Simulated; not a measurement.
YSb, 2 atoms in the cell. The structure is cubic, space group Fm-3m (No. 225). The conventional cell has a = 6.190 Å, b = 6.190 Å, c = 6.190 Å, α = 90.00°, β = 90.00°, γ = 90.00°. Sb (site symmetry m-3m) has 6 Y at 3.10 Å as nearest neighbours. Around Y (site symmetry m-3m) lie 6 Sb at 3.10 Å. 

- Program: an electronic-structure code
- Task: band structure
- Functional: PBEsol
- Potentials or basis: built-in PAW
- Cutoff: 420 eV (not typed: the program's choice for these potentials)
- k mesh: 8 × 8 × 8
- Occupations: fermi-dirac, width 0.05 eV
- Spin: no spin polarisation
- Path: [["G", "X", "W", "K", "G", "L", "U", "W", "L", "K"], ["U", "X"]]
- Points for each segment of the path: 14

Potentials or basis: built-in PAW.

Run with:

```bash
$ dft run input.yaml --threads 2 --pin off --max-ram 5632MiB --backend cpu --events-out ev --progress --plain --runs-dir out
```

Hardware: 2 threads of Arm Neoverse V2 (shared host).

**Question.** Estimate the wall time of this run.

**Answer.** Wall time 3.2 s on 2 threads of Arm Neoverse V2, on a shared host, peak memory 0.36 GiB. Counts: scf iterations 6, plane waves 1139, k points 29, bands 19.
